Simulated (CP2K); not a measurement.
Runs of CP2K 2026.2 on GaN. It takes space group F-43m (No. 216, cubic). The conventional cell has a = 4.507 Å, b = 4.507 Å, c = 4.507 Å, α = 90.00°, β = 90.00°, γ = 90.00°. Around Ga (site symmetry -43m) lie 4 N at 1.95 Å. Around N (site symmetry -43m) lie 4 Ga at 1.95 Å. The cell is a database's computed one.

```tsv
level	potentials or basis	spin	soc after scf	k points reduced by the point group	gap on the mesh (eV)	pressure (GPa)
HLE16	GTH_SOC_POTENTIALS Ga GTH-PBE-q13, N GTH-PBE-q5; DZVP-MOLOPT-SR-GTH basis	SOC, no magnetisation	yes	-	-	-25.6
PBE	GTH_POTENTIALS Ga GTH-PBE-q13, N GTH-PBE-q5; DZVP-MOLOPT-SR-GTH basis	off	-	yes	(a)	7.5
PBE	GTH_SOC_POTENTIALS Ga GTH-PBE-q13, N GTH-PBE-q5; DZVP-MOLOPT-SR-GTH basis	SOC, no magnetisation	yes	-	-	7.5
HLE16	GTH_POTENTIALS Ga GTH-PBE-q13, N GTH-PBE-q5; DZVP-MOLOPT-SR-GTH basis	off	-	yes	2.64	-25.6
```

Alike in all rows: task band structure; cell as given; k mesh 10 × 10 × 10; smearing fermi-dirac 0.05 eV.

Estimate the missing entries.

(a) 1.71.

Caveats: the basis of atomic orbitals isn't converged, which shifts pressures, moduli and gaps; the run breaks the cell's symmetry a little; the potentials were made for a functional far from this one (some runs); the potentials were made for another functional, which shifts forces and pressure (some runs).

A k mesh can miss the band edges, and rows without SOC leave out spin-orbit coupling on Ga.

Wall time of the runs with 2 atoms in the input: PBE band structure, 62 s; HLE16 band structure, 69 s; PBE band structure with spin-orbit coupling, 90 s; HLE16 band structure with spin-orbit coupling, 96 s. They ran on one thread of Arm Neoverse V2. Launch command: `OMP_NUM_THREADS=1 cp2k.psmp -i gan_bands.inp -o gan_bands.out`. This isn't a like-for-like benchmark. The hosts were shared with other jobs.
